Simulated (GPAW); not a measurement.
# CsAu (Pm-3m) in GPAW: further runs

One crystal, CsAu, is run at these levels: PBEsol, PBEsol+U; tasks: band structure.

Everything below comes from runs of GPAW 26.7.0. Logs are shortened: lines on timing, memory, paths and dates and some standing lists are left out, and cuts for length are marked. The log counts tension as positive stress, the text compression.

### Step 1. The structure

The structure is cubic, space group Pm-3m (No. 221). The conventional cell has a = 4.258 Å, b = 4.258 Å, c = 4.258 Å, α = 90.00°, β = 90.00°, γ = 90.00°. Au (site symmetry m-3m) has 8 Cs at 3.69 Å as nearest neighbours. Cs (site symmetry m-3m) is surrounded by 8 Au at 3.69 Å.

### Step 2. Band structure, PBEsol

run.py reads:

```python
from ase import Atoms
from ase.dft.bandgap import bandgap
from ase.io import write
from ase.units import GPa
from gpaw import GPAW, PW, setup_paths

setup_paths.insert(0, '.')

atoms = Atoms(['Au', 'Cs'],
              cell=[[4.258, 0.0, 0.0],
                    [0.0, 4.258, 0.0],
                    [0.0, 0.0, 4.258]],
              scaled_positions=[[0.0, 0.0, 0.0],
                                [0.5, 0.5, 0.5]],
              pbc=True)

calc = GPAW(mode=PW(600),
            xc='PBEsol',
            kpts={'size': (6, 6, 6), 'gamma': True},
            occupations={'name': 'fermi-dirac', 'width': 0.05},
            nbands=20,
            convergence={'density': 1e-05, 'energy': 1e-05},
            maxiter=150,
            txt='gpaw.txt')
atoms.calc = calc
energy = atoms.get_potential_energy()
forces = atoms.get_forces()
stress = atoms.get_stress()
calc.write('gs.gpw')
write('result.traj', atoms)
print(f'Energy: {energy:.6f} eV')
print('Forces (eV/A):')
print(forces.round(4))
print('Stress (GPa):', (stress / GPa).round(3))
print('Fermi level:', round(calc.get_fermi_level(), 4), 'eV')
print(f'Gap: {bandgap(calc)[0]:.4f} eV, direct: {bandgap(calc, direct=True)[0]:.4f} eV')

path = atoms.cell.bandpath('GXMGRX,MR', npoints=100, eps=1e-4)
bs_calc = calc.fixed_density(kpts=path, symmetry='off', nbands=35,
                             convergence={'bands': 'CBM+6.0', 'eigenstates': 1e-6}, txt='bands.txt')
bs = bs_calc.band_structure()
bs.write('bs.json')
print(f'Gap on the path: {bandgap(bs_calc)[0]:.4f} eV')
```

Potentials or basis: PAW data sets generated in the run's folder for this functional, pw.

Command:

```bash
$ gpaw-setup -f PBEsol Au Cs
$ OMP_NUM_THREADS=1 python run.py
```

gpaw.txt:

```text
__  _  _
 | _ |_)|_||  |
 |__||  | ||/\| - 26.7.0

Input parameters:
  mode=PW(ecut=600.0),
  convergence={'density': 1e-05, 'energy': 1e-05},
  kpts=MonkhorstPack(size=(6, 6, 6), gamma=True),
  maxiter=150,
  nbands=20,
  occupations=Occupations(name='fermi-dirac', width=0.05),
  xc=XC(name='PBEsol')

Diagonalizing LCAO Hamiltonian
Converting LCAO to pw mode
    .---------.
   /|         |
  / |         |
 *  |         |
 |  |  Cs     |
 |  .---------.
 | /         /
 |/         /
 Au--------*

Atoms  # Å, Bohr magnetons
|   | symbol |        x |        y |        z |    initial magnetic moments |
|---|--------|----------|----------|----------|-----------------------------|
| 0 |     Au | 0.000000 | 0.000000 | 0.000000 | ( 0.0000,  0.0000,  0.0000) |
| 1 |     Cs | 2.129000 | 2.129000 | 2.129000 | ( 0.0000,  0.0000,  0.0000) |

Unit cell  # Å
| periodic |        x |        y |        z |  lengths |    angles |
|----------|----------|----------|----------|----------|-----------|
|      yes | 4.258000 | 0.000000 | 0.000000 | 4.258000 | 90.000000 |
|      yes | 0.000000 | 4.258000 | 0.000000 | 4.258000 | 90.000000 |
|      yes | 0.000000 | 0.000000 | 4.258000 | 4.258000 | 90.000000 |

Number of symmetries: 48
Symmetry operations  # r_c * U_cc + t_c -> r_c
|    | kind |            matrix            |
|----|------|------------------------------|
|  0 |  E   |  1, 0, 0,  0, 1, 0,  0, 0, 1 |
|  1 |  σ   |  1, 0, 0,  0, 1, 0,  0, 0,-1 |
|  2 |  σ   |  1, 0, 0,  0, 0, 1,  0, 1, 0 |
|  3 |  C4  |  1, 0, 0,  0, 0, 1,  0,-1, 0 |
|  4 |  C4  |  1, 0, 0,  0, 0,-1,  0, 1, 0 |
|  5 |  σ   |  1, 0, 0,  0, 0,-1,  0,-1, 0 |
|  6 |  σ   |  1, 0, 0,  0,-1, 0,  0, 0, 1 |
|  7 |  C2  |  1, 0, 0,  0,-1, 0,  0, 0,-1 |
|  8 |  σ   |  0, 1, 0,  1, 0, 0,  0, 0, 1 |
|  9 |  C2  |  0, 1, 0,  1, 0, 0,  0, 0,-1 |
| 10 |  C3  |  0, 1, 0,  0, 0, 1,  1, 0, 0 |
| 11 |  S6  |  0, 1, 0,  0, 0, 1, -1, 0, 0 |
| 12 |  S6  |  0, 1, 0,  0, 0,-1,  1, 0, 0 |
| 13 |  C3  |  0, 1, 0,  0, 0,-1, -1, 0, 0 |
| 14 |  C4  |  0, 1, 0, -1, 0, 0,  0, 0, 1 |
| 15 |  S4  |  0, 1, 0, -1, 0, 0,  0, 0,-1 |
| 16 |  C3  |  0, 0, 1,  1, 0, 0,  0, 1, 0 |
| 17 |  S6  |  0, 0, 1,  1, 0, 0,  0,-1, 0 |
| 18 |  σ   |  0, 0, 1,  0, 1, 0,  1, 0, 0 |
| 19 |  C4  |  0, 0, 1,  0, 1, 0, -1, 0, 0 |
| 20 |  C2  |  0, 0, 1,  0,-1, 0,  1, 0, 0 |
| 21 |  S4  |  0, 0, 1,  0,-1, 0, -1, 0, 0 |
| 22 |  S6  |  0, 0, 1, -1, 0, 0,  0, 1, 0 |
| 23 |  C3  |  0, 0, 1, -1, 0, 0,  0,-1, 0 |
| 24 |  S6  |  0, 0,-1,  1, 0, 0,  0, 1, 0 |
| 25 |  C3  |  0, 0,-1,  1, 0, 0,  0,-1, 0 |
| 26 |  C4  |  0, 0,-1,  0, 1, 0,  1, 0, 0 |
| 27 |  σ   |  0, 0,-1,  0, 1, 0, -1, 0, 0 |
| 28 |  S4  |  0, 0,-1,  0,-1, 0,  1, 0, 0 |
| 29 |  C2  |  0, 0,-1,  0,-1, 0, -1, 0, 0 |
| 30 |  C3  |  0, 0,-1, -1, 0, 0,  0, 1, 0 |
| 31 |  S6  |  0, 0,-1, -1, 0, 0,  0,-1, 0 |
| 32 |  C4  |  0,-1, 0,  1, 0, 0,  0, 0, 1 |
| 33 |  S4  |  0,-1, 0,  1, 0, 0,  0, 0,-1 |
| 34 |  S6  |  0,-1, 0,  0, 0, 1,  1, 0, 0 |
| 35 |  C3  |  0,-1, 0,  0, 0, 1, -1, 0, 0 |
| 36 |  C3  |  0,-1, 0,  0, 0,-1,  1, 0, 0 |
| 37 |  S6  |  0,-1, 0,  0, 0,-1, -1, 0, 0 |
| 38 |  σ   |  0,-1, 0, -1, 0, 0,  0, 0, 1 |
| 39 |  C2  |  0,-1, 0, -1, 0, 0,  0, 0,-1 |
| 40 |  σ   | -1, 0, 0,  0, 1, 0,  0, 0, 1 |
| 41 |  C2  | -1, 0, 0,  0, 1, 0,  0, 0,-1 |
| 42 |  C2  | -1, 0, 0,  0, 0, 1,  0, 1, 0 |
| 43 |  S4  | -1, 0, 0,  0, 0, 1,  0,-1, 0 |
| 44 |  S4  | -1, 0, 0,  0, 0,-1,  0, 1, 0 |
| 45 |  C2  | -1, 0, 0,  0, 0,-1,  0,-1, 0 |
| 46 |  C2  | -1, 0, 0,  0,-1, 0,  0, 0, 1 |
| 47 |  i   | -1, 0, 0,  0,-1, 0,  0, 0,-1 |

BZ-sampling:
  Number of BZ points: 216
  Number of IBZ points: 20

  Monkhorst-Pack size: [6, 6, 6]
  Monkhorst-Pack shift: [0.08333333333333333, 0.08333333333333333, 0.08333333333333333]

K-points  # in reciprocal-cell coordinates
|     |                                coordinates |     weight |
|-----|--------------------------------------------|------------|
|   0 | (  0.00000000,   0.00000000,   0.00000000) | 0.00462963 |
|   1 | (  0.16666667,   0.00000000,   0.00000000) | 0.02777778 |
|   2 | (  0.16666667,   0.16666667,   0.00000000) | 0.05555556 |
|   3 | (  0.16666667,   0.16666667,   0.16666667) | 0.03703704 |
|   4 | (  0.33333333,   0.00000000,   0.00000000) | 0.02777778 |
|   5 | (  0.33333333,   0.16666667,   0.00000000) | 0.11111111 |
|   6 | (  0.33333333,   0.16666667,   0.16666667) | 0.11111111 |
|   7 | (  0.33333333,   0.33333333,   0.00000000) | 0.05555556 |
|   8 | (  0.33333333,   0.33333333,   0.16666667) | 0.11111111 |
|   9 | (  0.33333333,   0.33333333,   0.33333333) | 0.03703704 |
| ... |                                            |            |
|  19 | (  0.50000000,   0.50000000,   0.50000000) | 0.00462963 |

Plane wave coefficients: 2601
Cutoff: 600.0 eV

Spin-components: 1 (collinear spins)
Bands:           20
Projectors:      11
Spin-degeneracy: 2
Datatype:        complex128

Parallelization:
  kpt:    1
  domain: 1
  band:   1

Density:
  Valence electrons: 20.0
  Components: 1
  Grid points: [25 25 25]
  Charge: 0.0  # |e|

Potential:
  Grid points: [25 25 25]

species:
  Au:
    name:    Gold
    Z:       79.0
    valence: 11
    core:    68
    charge:  0.0  # [|e|]
    compensation charges:
      type: gauss
      rc: 0.42  # [Å]
      lmax: 2
    cutoffs:
      filter: 2.33  # [Å]
      core: 2.81  # [Å]
    projectors
    | kind |    occ | energy [eV] | rcut [Å] |
    |------|--------|-------------|----------|
    |   6s |  1.000 |      -5.766 |    1.323 |
    |   6p |  0.000 |      -0.708 |    1.323 |
    |   5d | 10.000 |      -6.915 |    1.323 |
    |    s |        |      21.446 |    1.323 |
    |    p |        |      26.504 |    1.323 |
    |    d |        |      20.296 |    1.323 |

    Using partial waves for Au as LCAO basis

  Cs:
    name:    Caesium
    Z:       55.0
    valence: 9
    core:    46
    charge:  0.0  # [|e|]
    compensation charges:
      type: gauss
      rc: 0.33  # [Å]
      lmax: 2
    cutoffs:
      filter: 2.06  # [Å]
      core: 2.51  # [Å]
    projectors
    | kind |    occ | energy [eV] | rcut [Å] |
    |------|--------|-------------|----------|
    |   5s |  2.000 |     -26.762 |    1.164 |
    |   6s |  1.000 |      -2.083 |    1.164 |
    |   5p |  6.000 |     -13.550 |    1.058 |
    |    p |        |      13.661 |    1.058 |
    |    d |        |       0.000 |    1.058 |

    Using partial waves for Cs as LCAO basis

Reference energy: -728170.725175  # eV

eigensolver:
[... 26 lines left out ...]
convergence criteria:
- Maximum integral of absolute [dens]ity change: 1e-05 electrons / valence electron
- Maximum [total energy] change in last 3 cyles: 1e-05 eV / valence electron
- Maximum integral of absolute [eigenst]ate change: 4e-08 eV^2 / valence electron
maximum number of iterations: 150

SCF iterations
|iter     | |      energy | eigst |  dens |
|---------|-|-------------|-------|-------|
|iter:   1| |   -5.485734 | -0.40 |       |
|iter:   2| |   -5.428680 | -2.74 | -1.20 |
|iter:   3| |   -5.124020 | -1.97 | -1.24 |
|iter:   4| |   -5.116304 | -3.53 | -1.96 |
|iter:   5| |   -5.115559 | -4.17 | -2.23 |
|iter:   6| |   -5.115540 | -4.71 | -2.66 |
|iter:   7| |   -5.115550c| -6.04 | -3.36 |
|iter:   8| |   -5.115552c| -7.06 | -3.91 |
|iter:   9| |   -5.115552c| -7.49c| -4.76 |
|iter:  10| |   -5.115552c| -8.28c| -5.38c|

Converged in 10 steps
Energy contributions relative to reference atoms: (reference = -728170.725175)

Energy contributions:
  Kinetic:          -9.408745
  Coulomb:           8.011623
  Zero:              0.079107
  External:          0.000000
  Xc:               -3.797534
  Entropy:          -0.000004
  Spinorbit:         0.000000
  ----------------------------
  Free energy:      -5.115553
  Extrapolated:     -5.115552

dipole moment: (-14.750395, -14.750395, -14.750395)  # |e|*Ang

Fermi level: 4.655
Eigenvalues  # (at kpt = [0.000, 0.000, 0.000])
| band index |      eig [eV] | occ [0-2] |
|------------|---------------|-----------|
|          0 |       -17.187 |     2.000 |
|        ... |               |           |
|          2 |        -3.754 |     2.000 |
|          3 |        -3.754 |     2.000 |
|          4 |         1.157 |     2.000 |
|          5 |         1.696 |     2.000 |
|          6 |         1.696 |     2.000 |
|          7 |         2.116 |     2.000 |
[... 8 lines left out ...]
|         16 |        12.481 |     0.000 |
|         17 |        12.481 |     0.000 |
|        ... |               |           |
|         19 |        16.290 |     0.000 |

Gap: 0.829 eV
Transition (v -> c):
  (s=0, k=19, n=9, [0.50, 0.50, 0.50]) -> (s=0, k=10, n=10, [0.50, 0.00, 0.00])
Direct/indirect transitions are different
Direct gap: 1.464 eV
Transition at: (s=0, k=19, n=9, [0.50, 0.50, 0.50])

Forces  # eV/Ang
|       x |        y |       z |
|---------|----------|---------|
| 0.00000 | -0.00000 | 0.00000 |  # Au   0
| 0.00000 |  0.00000 | 0.00000 |  # Cs   1

Stress tensor  # eV/Ang^3
|        x |        y |        z |
|----------|----------|----------|
| 0.004575 | 0.000000 | 0.000000 |
| 0.000000 | 0.004575 | 0.000000 |
| 0.000000 | 0.000000 | 0.004575 |

# Writing to gs.gpw (mode='')
```

stdout:

```text
Energy: -5.115552 eV
Forces (eV/A):
[[ 0. -0.  0.]
 [ 0.  0.  0.]]
Stress (GPa): [0.733 0.733 0.733 0.    0.    0.   ]
Fermi level: 4.6549 eV
Gap: 0.8292 eV, direct: 1.4645 eV
Gap on the path: 0.8292 eV
```

Run time: 92 s. Hardware: 1 thread of Arm Neoverse V1, shared host; peak memory 0.38 GiB.

What came out:

* Free energy: -5.1156 eV
* Pressure: -0.7 GPa
* Band gap on the k mesh: 0.83 eV, indirect (least direct gap 1.46 eV)
* Band gap along the path: 0.83 eV, indirect (least direct gap 1.46 eV)

Levels at the corners of the path, in eV from the valence-band top:
```
point  band 6  band 7  band 8  band 9  band 10  band 11  band 12  band 13  band 14  band 15
    Γ   -2.57   -2.57   -2.15   -2.15    -2.15     3.94     3.94     6.49     6.49     6.49
    X   -2.18   -2.13   -2.13   -2.12    -0.92     0.83     3.93     4.41     4.41     8.07
    M   -2.46   -2.32   -2.32   -1.93    -1.19     3.45     3.45     4.38     6.70     6.70
    Γ   -2.57   -2.57   -2.15   -2.15    -2.15     3.94     3.94     6.49     6.49     6.49
    R   -2.13   -2.13   -1.92   -1.92     0.00     1.46     1.46     1.46     9.02     9.02
    X   -2.18   -2.13   -2.13   -2.12    -0.92     0.83     3.93     4.41     4.41     8.07
    M   -2.46   -2.32   -2.32   -1.93    -1.19     3.45     3.45     4.38     6.70     6.70
    R   -2.13   -2.13   -1.92   -1.92     0.00     1.46     1.46     1.46     9.02     9.02
```

Caveat: with these Cu and Au data sets, volumes or pressures lay over 1.5 % or 2 GPa off other programs in two to four cells of ten; spin-orbit coupling is left out, which moves the levels of the heavy elements.

### Step 3. Band structure, PBEsol+U

run.py: that of step 2 with these lines changed.

```diff
@@ -20,2 +20,3 @@
             occupations={'name': 'fermi-dirac', 'width': 0.05},
+            setups={'Au': ':d,1.0'},
             nbands=20,
```

Potentials or basis: PAW data sets generated in the run's folder for this functional, pw.

Command:

```bash
$ gpaw-setup -f PBEsol Au Cs
$ OMP_NUM_THREADS=1 python run.py
```

Wall time 91 s (1 thread of Arm Neoverse V1, shared host); peak memory 0.38 GiB.

Results (log left out):

| Quantity | Value |
| --- | --- |
| Free energy | -5.0062 eV |
| Pressure | -0.6 GPa |
| Band gap on the k mesh | 0.75 eV, indirect (least direct gap 1.39 eV) |
| Band gap along the path | 0.75 eV, indirect (least direct gap 1.39 eV) |

Levels at the corners of the path, in eV from the valence-band top:
```
point  band 6  band 7  band 8  band 9  band 10  band 11  band 12  band 13  band 14  band 15
    Γ   -2.91   -2.91   -2.51   -2.51    -2.51     3.80     3.80     6.44     6.44     6.44
    X   -2.51   -2.49   -2.49   -2.48    -0.97     0.75     3.82     4.32     4.32     7.96
    M   -2.81   -2.67   -2.67   -2.30    -1.31     3.39     3.39     4.24     6.57     6.57
    Γ   -2.91   -2.91   -2.51   -2.51    -2.51     3.80     3.80     6.44     6.44     6.44
    R   -2.48   -2.48   -2.29   -2.29     0.00     1.39     1.39     1.39     8.89     8.89
    X   -2.51   -2.49   -2.49   -2.48    -0.97     0.75     3.82     4.32     4.32     7.96
    M   -2.81   -2.67   -2.67   -2.30    -1.31     3.39     3.39     4.24     6.57     6.57
    R   -2.48   -2.48   -2.29   -2.29     0.00     1.39     1.39     1.39     8.89     8.89
```

Caveat: with these Cu and Au data sets, volumes or pressures lay over 1.5 % or 2 GPa off other programs in two to four cells of ten; spin-orbit coupling is left out, which moves the levels of the heavy elements; the U is typed as a test and isn't derived for this compound.

### Step 4. Band structure, PBEsol+U

run.py: that of step 3 with these lines changed.

```diff
@@ -20,3 +20,3 @@
             occupations={'name': 'fermi-dirac', 'width': 0.05},
-            setups={'Au': ':d,1.0'},
+            setups={'Au': ':d,2.0'},
             nbands=20,
```

Potentials or basis: PAW data sets generated in the run's folder for this functional, pw.

Command:

```bash
$ gpaw-setup -f PBEsol Au Cs
$ OMP_NUM_THREADS=1 python run.py
```

gpaw.txt:

```text
__  _  _
 | _ |_)|_||  |
 |__||  | ||/\| - 26.7.0

Input parameters:
  mode=PW(ecut=600.0),
  convergence={'density': 1e-05, 'energy': 1e-05},
  kpts=MonkhorstPack(size=(6, 6, 6), gamma=True),
  maxiter=150,
  nbands=20,
  occupations=Occupations(name='fermi-dirac', width=0.05),
  setups={'Au': ':d,2.0'},
  xc=XC(name='PBEsol')

Diagonalizing LCAO Hamiltonian
Converting LCAO to pw mode
    .---------.
   /|         |
  / |         |
 *  |         |
 |  |  Cs     |
 |  .---------.
 | /         /
 |/         /
 Au--------*

Atoms  # Å, Bohr magnetons
|   | symbol |        x |        y |        z |    initial magnetic moments |
|---|--------|----------|----------|----------|-----------------------------|
| 0 |     Au | 0.000000 | 0.000000 | 0.000000 | ( 0.0000,  0.0000,  0.0000) |
| 1 |     Cs | 2.129000 | 2.129000 | 2.129000 | ( 0.0000,  0.0000,  0.0000) |

Unit cell  # Å
| periodic |        x |        y |        z |  lengths |    angles |
|----------|----------|----------|----------|----------|-----------|
|      yes | 4.258000 | 0.000000 | 0.000000 | 4.258000 | 90.000000 |
|      yes | 0.000000 | 4.258000 | 0.000000 | 4.258000 | 90.000000 |
|      yes | 0.000000 | 0.000000 | 4.258000 | 4.258000 | 90.000000 |

Number of symmetries: 48
Symmetry operations  # r_c * U_cc + t_c -> r_c
|    | kind |            matrix            |
|----|------|------------------------------|
|  0 |  E   |  1, 0, 0,  0, 1, 0,  0, 0, 1 |
|  1 |  σ   |  1, 0, 0,  0, 1, 0,  0, 0,-1 |
|  2 |  σ   |  1, 0, 0,  0, 0, 1,  0, 1, 0 |
|  3 |  C4  |  1, 0, 0,  0, 0, 1,  0,-1, 0 |
|  4 |  C4  |  1, 0, 0,  0, 0,-1,  0, 1, 0 |
[... 181 lines left out ...]
|iter:   1| |   -5.246484 | -0.66 |       |
|iter:   2| |   -5.199030 | -3.02 | -1.28 |
|iter:   3| |   -4.926019 | -2.18 | -1.31 |
|iter:   4| |   -4.921865 | -3.28 | -2.11 |
|iter:   5| |   -4.921388 | -4.27 | -2.36 |
|iter:   6| |   -4.921373 | -4.87 | -2.79 |
|iter:   7| |   -4.921382c| -6.13 | -3.42 |
|iter:   8| |   -4.921382c| -7.37 | -4.22 |
|iter:   9| |   -4.921382c| -7.55c| -4.90 |
|iter:  10| |   -4.921382c| -8.51c| -5.43c|

Converged in 10 steps
Energy contributions relative to reference atoms: (reference = -728170.725175)

Energy contributions:
  Kinetic:           3.345910
  Coulomb:          -3.261976
  Zero:             -0.038126
  External:          0.000000
  Xc:               -4.967182
  Entropy:          -0.000016
  Spinorbit:         0.000000
  ----------------------------
  Free energy:      -4.921390
  Extrapolated:     -4.921382

dipole moment: (-14.637015, -14.637015, -14.637015)  # |e|*Ang

Fermi level: 4.756
Eigenvalues  # (at kpt = [0.000, 0.000, 0.000])
| band index |      eig [eV] | occ [0-2] |
|------------|---------------|-----------|
|          0 |       -17.255 |     2.000 |
|        ... |               |           |
|          2 |        -3.819 |     2.000 |
|          3 |        -3.819 |     2.000 |
|          4 |         1.191 |     2.000 |
|          5 |         1.191 |     2.000 |
|          6 |         1.257 |     2.000 |
|          7 |         1.562 |     2.000 |
[... 8 lines left out ...]
|         16 |        12.412 |     0.000 |
|         17 |        12.412 |     0.000 |
|        ... |               |           |
|         19 |        16.278 |     0.000 |

Gap: 0.668 eV
Transition (v -> c):
  (s=0, k=19, n=9, [0.50, 0.50, 0.50]) -> (s=0, k=10, n=10, [0.50, 0.00, 0.00])
Direct/indirect transitions are different
Direct gap: 1.310 eV
Transition at: (s=0, k=19, n=9, [0.50, 0.50, 0.50])

Forces  # eV/Ang
|       x |       y |       z |
|---------|---------|---------|
| 0.00000 | 0.00000 | 0.00000 |  # Au   0
| 0.00000 | 0.00000 | 0.00000 |  # Cs   1

Stress tensor  # eV/Ang^3
|        x |        y |        z |
|----------|----------|----------|
| 0.003508 | 0.000000 | 0.000000 |
| 0.000000 | 0.003508 | 0.000000 |
| 0.000000 | 0.000000 | 0.003508 |

# Writing to gs.gpw (mode='')
```

stdout:

```text
Energy: -4.921382 eV
Forces (eV/A):
[[0. 0. 0.]
 [0. 0. 0.]]
Stress (GPa): [0.562 0.562 0.562 0.    0.    0.   ]
Fermi level: 4.7558 eV
Gap: 0.6676 eV, direct: 1.3105 eV
Gap on the path: 0.6676 eV
```

It took 90 s on 1 thread of Arm Neoverse V1, shared host; peak memory 0.38 GiB.

What came out:

```
Free energy             : -4.9214 eV
Pressure                : -0.6 GPa
Band gap on the k mesh  : 0.67 eV, indirect (least direct gap 1.31 eV)
Band gap along the path : 0.67 eV, indirect (least direct gap 1.31 eV)
```

Levels at the corners of the path, in eV from the valence-band top:
| point | band 6 | band 7 | band 8 | band 9 | band 10 | band 11 | band 12 | band 13 | band 14 | band 15 |
| --- | --- | --- | --- | --- | --- | --- | --- | --- | --- | --- |
| Γ | -3.26 | -3.19 | -2.89 | -2.89 | -2.89 | 3.67 | 3.67 | 6.38 | 6.38 | 6.38 |
| X | -2.87 | -2.86 | -2.86 | -2.86 | -1.02 | 0.67 | 3.70 | 4.24 | 4.24 | 7.84 |
| M | -3.16 | -3.03 | -3.03 | -2.68 | -1.40 | 3.32 | 3.32 | 4.10 | 6.43 | 6.43 |
| Γ | -3.26 | -3.19 | -2.89 | -2.89 | -2.89 | 3.67 | 3.67 | 6.38 | 6.38 | 6.38 |
| R | -2.85 | -2.85 | -2.67 | -2.67 | 0.00 | 1.31 | 1.31 | 1.31 | 8.77 | 8.77 |
| X | -2.87 | -2.86 | -2.86 | -2.86 | -1.02 | 0.67 | 3.70 | 4.24 | 4.24 | 7.84 |
| M | -3.16 | -3.03 | -3.03 | -2.68 | -1.40 | 3.32 | 3.32 | 4.10 | 6.43 | 6.43 |
| R | -2.85 | -2.85 | -2.67 | -2.67 | 0.00 | 1.31 | 1.31 | 1.31 | 8.77 | 8.77 |

Caveat: with these Cu and Au data sets, volumes or pressures lay over 1.5 % or 2 GPa off other programs in two to four cells of ten; spin-orbit coupling is left out, which moves the levels of the heavy elements; the U is typed as a test and isn't derived for this compound.

(Part 1 of 2 ends here.)
